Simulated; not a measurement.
# In2Se3 (P-1): further runs, part 2 of 2

The steps go on from the part before.

### 3 Relaxation of cell and atoms, LDA, target pressure 20 GPa, at which the enthalpy is minimised

input.yaml reads:

```yaml
crystal:
  lattice:
    - [3.9754087609, 0.0, 0.0]
    - [1.986098734, 3.4440312671, 0.0]
    - [0.0164400351, 0.028333768, 9.864078364]
  atoms:
    - { symbol: In, position: [0.66684806, 0.66583123, 0.1896293] }
    - { symbol: In, position: [0.33315194, 0.33416877, 0.8103707] }
    - { symbol: Se, position: [0.6665612, 0.66881569, 0.67634528] }
    - { symbol: Se, position: [0.3334388, 0.33118431, 0.32365472] }
    - { symbol: Se, position: [0.0, 0.0, 0.0] }
hamiltonian:
  xc: lda
  pseudopotentials: { kind: paw }
kpoints:
  mp_grid: { grid: [6, 6, 3] }
scf:
  occupations: { method: fermi_dirac, width: 0.05 }
output:
  forces: true
  stress: true
  eigenvalues: true
  write_density: true
  write_potential: true
  elf: true
  volumetric_format: npy
relax:
  f_tol: 0.01
  max_steps: 40
  cell: { stress_tol: 0.05, p_target: 20.0 }
```

Potentials or basis: built-in PAW.

Launch:

```console
dft run input.yaml --threads 2 --pin off --max-ram 5632MiB --backend cpu --events-out ev --progress --plain --runs-dir out
```

Output:

```text
Warning: RAYON_NUM_THREADS=2 ignored (pool sized by the plan → 2); use --threads N
Engine: dft, aarch64-unknown-linux-gnu
Pseudopotentials: kind: paw
Pseudopotential: In, paw, valence charge 13, recommended cutoff 420 eV (normal), In.paw
Pseudopotential: Se, paw, valence charge 16, recommended cutoff 420 eV (normal), Se.paw
Functional definition: SPW92
  exchange = slater_x
  correlation = pw_c
Crystal: 5 atoms, lattice volume = 135.053 Å³
Basis set: ecut = 420 eV, 2667 PW (Γ)
Bands: 45, of which v1, the nominal top of the filled ones, is band 37 counted from 1 (36 counted from 0)
Symmetry: 2 space group operations
Space group: P-1 (ITA 2), of the structure as read, at distance tolerance 5.1e-5 Å
k-points: 56 of 108
Non-local potential: In, projectors of the file, l = 0: 2, l = 1: 2, l = 2: 2, l = 3: 2
Non-local potential: Se, projectors of the file, l = 0: 2, l = 1: 2, l = 2: 3, l = 3: 1
PAW form: soft (Blöchl's): semilocal exchange-correlation on the pseudo side does not see the compensation charge
PAW frozen core: In, regenerated for the run's functional, and the local potential with it (the file was generated under x = pbe(κ = 0.804, μ = 0.2195149727645171), c = pbe(β = 0.06672455060314922))
PAW frozen core: Se, regenerated for the run's functional, and the local potential with it (the file was generated under x = pbe(κ = 0.804, μ = 0.2195149727645171), c = pbe(β = 0.06672455060314922))
PAW one-centre angular grid: In, 590 points (default); XC on 64 Gauss nodes
PAW one-centre angular grid: Se, 590 points (default); XC on 64 Gauss nodes
Initial density: superposition of atomic densities (neutral atoms: chi_scale 0, normalization atom), corrected by the library's trained network
[... 136 lines left out ...]
  E_xc         = -747.020911
  E_vxc        = -509.574939  (∫ρ·V_xc dr)
  E_paw        = -13513.324454  (= ΣΔE_a)
  E_vpaw       = 32.225040  (= ΣTr[D̂ρ^β])
  E_aug_tail   = -0.001754  (compensation charges beyond the density's cutoff)
  E_ewald      = -8348.848126
  E_core_change = 7.221160  (= ΣΔE_core)
  E_smearing   = -0.011957  (= −TS)
  E_closure    = -0.000000  (closes the sum)
  Σ components = -27065.240807   (vs F -27065.240807, Δ=0.00e0)
--- Forces (eV/Å), atoms counted from 1 ---
  atom   1  In     0.00005324     0.00010925    -0.00035766
  atom   2  In    -0.00005324    -0.00010925     0.00035766
  atom   3  Se    -0.00014323    -0.00027391    -0.00049086
  atom   4  Se     0.00014323     0.00027391     0.00049086
  atom   5  Se     0.00000000     0.00000000     0.00000000
  max |Σ_I F_I| component: 0.00e0 eV/Å
--- Stress (GPa, compression-positive) ---
       19.977213      -0.003181      -0.003156
       -0.003181      19.991066      -0.006497
       -0.003156      -0.006497      19.975084
  P = ⅓ Tr σ = 19.9811 GPa (199.811 kbar)
--- Band table (eV; the first three rows and the last of 56) ---
  k-point 0: bands = ["-35.4812", "-35.4812", "-35.4806", "-35.4674", "-35.4674", "-34.8733", "-34.8710", "-34.8710", "-34.8710", "-34.8667", "-34.8667", "-34.8470", "-34.8470", "-34.8454", "-34.8453", "-2.9401", "-2.1353", "-2.1352", "-2.1025", "-2.0967", "-2.0966", "-2.0649", "-1.9411", "-1.9411", "-1.9093", "-1.9093", "-1.6270", "-0.8838", "5.9461", "7.1860", "11.1443", "11.1460", "11.3773", "11.3779", "12.1868", "12.5128", "12.5148", "13.8029", "15.5587", "16.4761", "17.4670", "17.4681", "18.5837", "18.5852", "18.5987"]
  k-point 1: bands = ["-35.4812", "-35.4812", "-35.4806", "-35.4674", "-35.4674", "-34.8733", "-34.8710", "-34.8710", "-34.8710", "-34.8667", "-34.8667", "-34.8470", "-34.8470", "-34.8454", "-34.8454", "-2.7660", "-2.2425", "-2.1374", "-2.1373", "-2.0946", "-2.0945", "-2.0683", "-1.9852", "-1.9410", "-1.9409", "-1.9095", "-1.9094", "-0.4394", "5.0863", "8.6670", "10.7476", "11.0287", "11.0303", "11.5611", "11.5615", "12.4412", "12.4435", "14.5216", "15.8096", "16.7378", "17.1587", "17.1603", "18.5517", "19.2679", "19.2689"]
  k-point 2: bands = ["-35.4813", "-35.4812", "-35.4804", "-35.4674", "-35.4672", "-34.8732", "-34.8712", "-34.8711", "-34.8707", "-34.8667", "-34.8664", "-34.8470", "-34.8469", "-34.8454", "-34.8450", "-2.6656", "-2.5342", "-2.2617", "-2.1096", "-2.0723", "-2.0223", "-2.0151", "-1.9636", "-1.9481", "-1.9291", "-1.8979", "-0.9570", "-0.5101", "6.0516", "7.2493", "9.3213", "9.6987", "10.3280", "10.6954", "11.3742", "12.2199", "12.7556", "14.8744", "15.6790", "16.8832", "17.5279", "17.8103", "17.9575", "19.3230", "19.4889"]
  k-point 55: bands = ["-35.4815", "-35.4812", "-35.4800", "-35.4674", "-35.4663", "-34.8727", "-34.8718", "-34.8716", "-34.8700", "-34.8669", "-34.8656", "-34.8470", "-34.8465", "-34.8456", "-34.8440", "-3.0329", "-2.6542", "-2.1010", "-2.0686", "-2.0350", "-2.0280", "-1.9157", "-1.8644", "-1.8257", "-1.8154", "-0.9993", "0.2338", "0.7633", "4.7435", "6.4262", "6.5209", "8.5071", "8.9278", "9.2255", "10.0742", "12.0126", "12.1041", "12.6349", "14.6685", "15.8360", "17.2418", "17.5076", "18.2322", "19.3179", "21.1323"]
--- Relaxed structure (8 steps of the walk, 8 accepted, 1 SCFs on fresh bases) ---
  F+E_penalty+E_count = -27065.24080665 eV   max|allowed force component| = 4.909e-4 eV/Å   (the final SCF, on the basis selected at the relaxed cell)
  cell:  # Å, volume = 96.7315 Å³
    - [3.663137897832928, 0.0009720712175339277, -0.003065019607976909]
    - [1.8309315652291804, 3.1723384384270483, -0.006078292654217798]
    - [0.007550434750713397, 0.013075437787121865, 8.325313011885472]
  atoms:
    - { symbol: In, position: [0.6666637027963871, 0.6666453979375006, 0.20340157429692748] }
    - { symbol: In, position: [0.33333629720361274, 0.33335460206249923, 0.7965984257030723] }
    - { symbol: Se, position: [0.6666750913109933, 0.6666871106281397, 0.6283358875495628] }
    - { symbol: Se, position: [0.3333249086890068, 0.33331288937186, 0.37166411245043696] }
    - { symbol: Se, position: [0.0, 0.0, 0.0] }
```

v_z.tsv:

```text
# z_ang	v_es[eV]	v_tot[eV]
# format = dft-planar-average/11
# xc	lda
# density_cutoff_ev	1680
# datasets	In=:simpson_from_first_knot:soft:shift=-1837118	Se=:simpson_from_first_knot:soft:shift=-2261459
# lattice	3.663137898	0.000972071	-0.003065020
# lattice	1.830931565	3.172338438	-0.006078293
# lattice	0.007550435	0.013075438	8.325313012
# sites	5
# site	49	3.664198947	2.118132430	1.687286370
# site	49	1.837420951	1.068253518	6.628883330
# site	34	3.667525477	2.123820970	5.224997249
# site	34	1.834094421	1.062564978	3.091172451
# site	34	0.000000000	0.000000000	0.000000000
0.000000	8.620858e0	-3.001906e0
0.138755	8.596310e0	-2.949725e0
0.277511	8.537751e0	-2.801727e0
0.416266	8.481846e0	-2.587914e0
0.555022	8.511726e0	-2.313455e0
0.693777	8.649659e0	-2.029096e0
[... 52 lines left out ...]
8.047816	8.537751e0	-2.801727e0
8.186571	8.596310e0	-2.949725e0
```

Wall time 86 s (2 threads of Arm Neoverse V2, shared host); peak memory 0.54 GiB.

Results:

- Free energy: -27065.2408 eV
- Relaxed volume: 19.35 Å³/atom
- Relaxed cell: a = 3.663 Å, b = 3.663 Å, c = 8.325 Å, α = 89.99°, β = 90.00°, γ = 59.99°
- Space group after relaxing (to 0.05 Å): P-3m1 (No. 164)
- Energy change on relaxing (the enthalpy is what falls): +217.9 meV/atom
- Ionic steps: 9
- Pressure after relaxing: 20.0 GPa
- Band gap on the k mesh: none (metal or under the smearing width)

Step by step:
| step | energy change (eV) | largest force (eV/Å) | volume (Å³) |
| --- | --- | --- | --- |
| 1 | 0.0000 | 0.1279 | 135.05 |
| 2 | 0.1876 | 1.0634 | 116.42 |
| 3 | 0.7315 | 1.2089 | 103.29 |
| 4 | 1.0008 | 0.4347 | 97.80 |
| 5 | 1.3180 | 0.2826 | 95.07 |
| 6 | 1.0763 | 0.0613 | 96.80 |
| 7 | 1.0823 | 0.0109 | 96.74 |
| 8 | 1.0838 | 0.0012 | 96.73 |
| 9 | 1.0897 | 0.0006 | 96.73 |

Final structure:
```yaml
crystal:
  lattice:
    - [3.66314, 0.00097, -0.00307]
    - [1.83093, 3.17234, -0.00608]
    - [0.00755, 0.01308, 8.32531]
  atoms:
    - { symbol: In, position: [0.66666, 0.66665, 0.20340] }
    - { symbol: In, position: [0.33334, 0.33335, 0.79660] }
    - { symbol: Se, position: [0.66668, 0.66669, 0.62834] }
    - { symbol: Se, position: [0.33332, 0.33331, 0.37166] }
    - { symbol: Se, position: [0.00000, 0.00000, 0.00000] }
```

Levels at points of the mesh, in eV from the Fermi level:
```tsv
k point	band 34	band 35	band 36	band 37	band 38	band 39	band 40	band 41
(0.00, 0.00, 0.00)	-1.32	-0.52	-0.19	-0.19	1.10	2.86	3.77	4.76
(0.00, -0.50, 0.00)	-2.36	-2.21	-1.71	-1.49	-1.27	3.25	3.41	3.82
(-0.50, 0.00, 0.00)	-2.36	-2.21	-1.71	-1.49	-1.27	3.25	3.41	3.82
(-0.50, -0.50, 0.00)	-2.36	-2.21	-1.71	-1.49	-1.27	3.25	3.41	3.82
```

Caveat: the volume moved by over 15 %; the plane-wave basis is chosen anew once the cell has moved, so the energies of steps on either side of that aren't comparable; the PAW data sets come from PBE, with cores solved anew for the run's functional, which leaves a small shift of forces and pressure.

### 4 Relaxation of cell and atoms, LDA, target pressure 30 GPa, at which the enthalpy is minimised

input.yaml, as its differences from that of step 3:

```diff
@@ -29,2 +29,2 @@
   max_steps: 40
-  cell: { stress_tol: 0.05, p_target: 20.0 }
+  cell: { stress_tol: 0.05, p_target: 30.0 }
```

Launch:

```console
dft run input.yaml --threads 2 --pin off --max-ram 5632MiB --backend cpu --events-out ev --progress --plain --runs-dir out
```

Run time: 93 s. Hardware: 2 threads of Arm Neoverse V2, shared host; peak memory 0.54 GiB.

Results (log left out):

| Item | Value |
| --- | --- |
| Free energy | -27064.3433 eV |
| Relaxed volume | 18.18 Å³/atom |
| Relaxed cell | a = 3.574 Å, b = 3.575 Å, c = 8.212 Å, α = 90.00°, β = 90.00°, γ = 60.02° |
| Space group after relaxing (to 0.05 Å) | P-3m1 (No. 164) |
| Energy change on relaxing (the enthalpy is what falls) | +397.4 meV/atom |
| Ionic steps | 9 |
| Pressure after relaxing | 30.0 GPa |
| Band gap on the k mesh | none (metal or under the smearing width) |

Forces on the atoms (eV/Å):
```
In   0.000  0.000  0.002
In   0.000  0.000 -0.002
Se   0.000  0.000  0.000
Se   0.000  0.000  0.000
Se   0.000  0.000  0.000
```

Step by step:
```
step  energy change (eV)  largest force (eV/Å)  volume (Å³)
   1              0.0000                0.1279       135.05
   2              0.2079                1.1475       116.37
   3              1.0960                1.8033       101.49
   4              1.6043                1.1915        94.21
   5              2.3064                0.3410        89.34
   6              1.9517                0.1634        91.09
   7              1.9747                0.0250        90.95
   8              1.9805                0.0025        90.92
   9              1.9872                0.0023        90.92
```

Final structure:
```xyz
5
Lattice="3.5745 0.0004 -0.0032 1.7861 3.0973 -0.0063 0.0069 0.0119 8.2124" Properties=species:S:1:pos:R:3 pbc="T T T"
In    3.5749    2.0672    1.6582
In    1.7926    1.0424    6.5448
Se    3.5785    2.0733    5.1191
Se    1.7890    1.0363    3.0838
Se    0.0000    0.0000    0.0000
```

Levels at points of the mesh, in eV from the Fermi level:
| k point | band 35 | band 36 | band 37 | band 38 | band 39 | band 40 |
| --- | --- | --- | --- | --- | --- | --- |
| (0.00, 0.00, 0.00) | -0.56 | -0.09 | -0.09 | 1.39 | 2.93 | 3.91 |
| (0.00, -0.50, 0.00) | -2.48 | -1.93 | -1.47 | -1.42 | 3.04 | 3.55 |
| (-0.50, 0.00, 0.00) | -2.48 | -1.93 | -1.47 | -1.42 | 3.04 | 3.55 |
| (-0.50, -0.50, 0.00) | -2.49 | -1.93 | -1.48 | -1.42 | 3.03 | 3.55 |

Caveat: the volume moved by over 15 %; the plane-wave basis is chosen anew once the cell has moved, so the energies of steps on either side of that aren't comparable; the PAW data sets come from PBE, with cores solved anew for the run's functional, which leaves a small shift of forces and pressure.

### 5 Single point, PBE

input.yaml, as its differences from that of step 4:

```diff
@@ -12,8 +12,8 @@
 hamiltonian:
-  xc: lda
+  xc: pbe
   pseudopotentials: { kind: paw }
 kpoints:
-  mp_grid: { grid: [6, 6, 3] }
+  mp_grid: { grid: [8, 8, 3] }
 scf:
-  occupations: { method: fermi_dirac, width: 0.05 }
+  occupations: { method: gaussian, width: 0.011 }
 output:
@@ -22,9 +22 @@
   eigenvalues: true
-  write_density: true
-  write_potential: true
-  elf: true
-  volumetric_format: npy
-relax:
-  f_tol: 0.01
-  max_steps: 40
-  cell: { stress_tol: 0.05, p_target: 30.0 }
```

Launch:

```console
dft run input.yaml --threads 2 --pin off --max-ram 5632MiB --backend cpu --events-out ev --progress --plain --runs-dir out
```

Wall time 13 s (2 threads of Arm Neoverse V2, shared host); peak memory 0.66 GiB.

The run converged. Its results:

```yaml
Free_energy: -27605.3064 eV
Pressure: 1.8 GPa
Largest_force: 0.238 eV/Å
Band_gap_on_the_k_mesh: 0.23 eV, indirect (least direct gap 0.58 eV)
```

Forces on the atoms (eV/Å):
```
In  -0.003 -0.004 -0.147
In   0.003  0.004  0.147
Se  -0.001 -0.002 -0.238
Se   0.001  0.002  0.238
Se   0.000  0.000  0.000
```

Stress tensor (GPa, compression positive):
```
 1.87  0.01 -0.01
 0.01  1.87 -0.01
-0.01 -0.01  1.72
```

Levels at points of the mesh, in eV from the valence-band top:
| k point | band 34 | band 35 | band 36 | band 37 | band 38 | band 39 | band 40 | band 41 |
| --- | --- | --- | --- | --- | --- | --- | --- | --- |
| (0.00, 0.00, 0.00) | -0.34 | -0.15 | -0.15 | -0.15 | 1.02 | 2.94 | 3.24 | 5.12 |
| (0.00, -0.50, 0.00) | -1.68 | -1.28 | -0.61 | -0.35 | 0.23 | 2.92 | 4.04 | 5.34 |
| (-0.50, 0.00, 0.00) | -1.68 | -1.28 | -0.62 | -0.35 | 0.23 | 2.92 | 4.04 | 5.34 |
| (-0.50, -0.50, 0.00) | -1.67 | -1.28 | -0.62 | -0.36 | 0.23 | 2.91 | 4.04 | 5.34 |

Caveat: odd divisions of the mesh miss points on the zone boundary, where band edges often lie, so the gap on the mesh can be too wide; spin-orbit coupling is left out, which moves the levels of the heavy elements. A k mesh can miss the band edges.

### 6 The runs side by side

| task | level | cell | k mesh | smearing | target pressure (GPa) | gap on the mesh (eV) | pressure (GPa) |
| --- | --- | --- | --- | --- | --- | --- | --- |
| relaxation of cell and atoms | LDA | relaxed to 10 GPa | 6 × 6 × 3 | fermi-dirac 0.05 eV | 10 | none | 10.0 |
| relaxation of cell and atoms | LDA | relaxed to 20 GPa | 6 × 6 × 3 | fermi-dirac 0.05 eV | 20 | none | 20.0 |
| relaxation of cell and atoms | LDA | relaxed to 30 GPa | 6 × 6 × 3 | fermi-dirac 0.05 eV | 30 | none | 30.0 |
| single point | PBE | as given | 8 × 8 × 3 | gaussian 0.011 eV | - | 0.23 | 1.8 |

Alike in all rows: potentials or basis built-in PAW; no spin polarisation; cutoff (eV) 420.

Caveats: the volume moved by over 15 % (some runs); the plane-wave basis is chosen anew once the cell has moved, so the energies of steps on either side of that aren't comparable (some runs); the PAW data sets come from PBE, with cores solved anew for the run's functional, which leaves a small shift of forces and pressure (some runs); odd divisions of the mesh miss points on the zone boundary, where band edges often lie, so the gap on the mesh can be too wide (some runs); spin-orbit coupling is left out, which moves the levels of the heavy elements (some runs).

Total energies depend on the potentials used, so only differences within one code and one set of settings carry meaning.
